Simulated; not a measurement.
YCuTe2 (P3m1) from a database structure at its r2SCAN geometry, run in a plane-wave code at 2 levels of theory. No spin polarisation and no zero-point or thermal motion.

The LDA input:
```yaml
crystal:
  lattice:
    - [4.3475071208, 0.0, 0.0]
    - [-2.1737535604, 3.7650516097, 0.0]
    - [0.0, 0.0, 6.8951892522]
  atoms:
    - { symbol: "Y", position: [0.0, 0.0, 0.9900881467] }
    - { symbol: Cu, position: [0.3333333333, 0.6666666667, 0.3651798451] }
    - { symbol: Te, position: [0.3333333333, 0.6666666667, 0.7443467766] }
    - { symbol: Te, position: [0.6666666667, 0.3333333333, 0.2663852316] }
kpoints:
  mp_grid: { grid: [12, 12, 4] }
  band_path:
    path:
      - [0.0, 0.0, 0.0]
      - [0.5, 0.0, 0.0]
      - [0.3333333333, 0.3333333333, 0.0]
      - [0.0, 0.0, 0.5]
      - [0.5, 0.0, 0.5]
      - [0.3333333333, 0.3333333333, 0.5]
      - [0.0, 0.5, 0.5]
    npoints: 1
hamiltonian:
  xc: lda
scf:
  occupations: { method: fixed }
  n_extra_bands: 5
output:
  forces: true
  stress: true
  eigenvalues: true
```

Main results, then, where recorded, the levels near the gap in eV from the Fermi energy (columns number the bands from 0), one row a point of the path (Γ, M, K, A, L, H, L):
```
Crystal: 4 atoms, lattice volume = 112.865 Å³
Symmetry: 6 space group operations
Space group: P3m1 (ITA 156)
```
```
Basis set: ecut = 420 eV, 2213 PW (Γ)
k-points: 69 of 576 (time reversal used)
SCF converged after 8 iterations
Free energy (F): -23959.124707 eV
Fermi energy:    9.289696 eV
--- Forces (eV/Å), atoms counted from 1 ---
  atom   1  Y       0.00000      0.00000      0.04470
  atom   2  Cu      0.00000      0.00000    -0.04482
  atom   3  Te      0.00000      0.00000      0.00584
  atom   4  Te      0.00000      0.00000    -0.00569
--- Stress (GPa, compression-positive) ---
       -4.088194       0.000000       0.000000
        0.000000      -4.088194       0.000000
        0.000000       0.000000      -3.995403
  P = ⅓ Tr σ = -4.0573 GPa (-40.573 kbar)
```
```tsv
band_26	band_27	band_28	band_29	band_30	band_31	band_32	band_33
-1.726	-1.726	-0.011	-0.011	0.000	1.165	1.429	1.461
-2.478	-2.441	-1.940	-1.928	-1.470	0.641	2.743	2.761
-2.773	-2.275	-2.272	-1.909	-1.596	1.884	2.460	2.466
-1.599	-1.442	-1.442	-0.554	-0.554	1.098	1.401	1.401
-2.452	-2.262	-2.242	-1.015	-0.819	0.511	2.165	2.719
-2.714	-2.404	-2.083	-1.642	-1.497	1.505	2.031	2.239
-2.452	-2.262	-2.242	-1.015	-0.819	0.511	2.165	2.719
```

With LDA the valence top lies at Γ and the conduction bottom at L, 0.51 eV higher; the smallest vertical gap, at Γ, is 1.16 eV.

Task: In the first input these blocks are replaced (the band path and keys that only write files left aside):
```yaml
hamiltonian:
  xc: r2scan
```
What comes out?

Result:
```
Basis set: ecut = 500 eV, 2863 PW (Γ)
k-points: 69 of 576 (time reversal used)
SCF converged after 8 iterations
Free energy (F): -24484.864460 eV
Fermi energy:    9.467751 eV
--- Forces (eV/Å), atoms counted from 1 ---
  atom   1  Y       0.00000      0.00000      0.00056
  atom   2  Cu      0.00000      0.00000    -0.00145
  atom   3  Te      0.00000      0.00000    -0.00271
  atom   4  Te      0.00000      0.00000      0.00360
--- Stress (GPa, compression-positive) ---
       -0.035168       0.000000       0.000000
        0.000000      -0.035168       0.000000
        0.000000       0.000000       0.009673
  P = ⅓ Tr σ = -0.0202 GPa (-0.202 kbar)
```
```tsv
band_26	band_27	band_28	band_29	band_30	band_31	band_32	band_33
-1.769	-1.769	-0.019	-0.019	0.000	1.683	1.789	1.789
-2.383	-2.366	-1.942	-1.882	-1.519	0.963	3.171	3.184
-2.668	-2.214	-2.204	-1.871	-1.607	2.273	2.819	2.824
-1.491	-1.491	-1.469	-0.548	-0.548	1.570	1.732	1.732
-2.361	-2.256	-2.244	-1.068	-0.831	0.832	2.653	3.087
-2.703	-2.327	-2.016	-1.661	-1.476	1.893	2.436	2.624
-2.361	-2.256	-2.244	-1.068	-0.831	0.832	2.653	3.087
```
r2SCAN gives an indirect gap of 0.83 eV, from Γ to L; the least direct gap is 1.66 eV at L. The mean stress is close to zero (-0.02 GPa).

Totals of different functionals can't be compared.

No spin-orbit coupling is included; it can move band edges with weight on the heavy atoms by tenths of an eV.

Run times: 5 timed runs behind this (inputs of 4 atoms) took 16 to 60 s of wall time each (median 27 s), on 2 threads of Arm Neoverse V2. For example: LDA single point, 16 s; r2SCAN single point, 41 s; r2SCAN relaxation, 60 s. Launch command: `dft run input.yaml --threads 2 --pin off --max-ram 2211MiB --backend cpu --events-out ev --progress --plain --runs-dir out`. The times give a sense of scale, and aren't a controlled comparison. The hosts were shared, so the times are rough. The program was a development build.
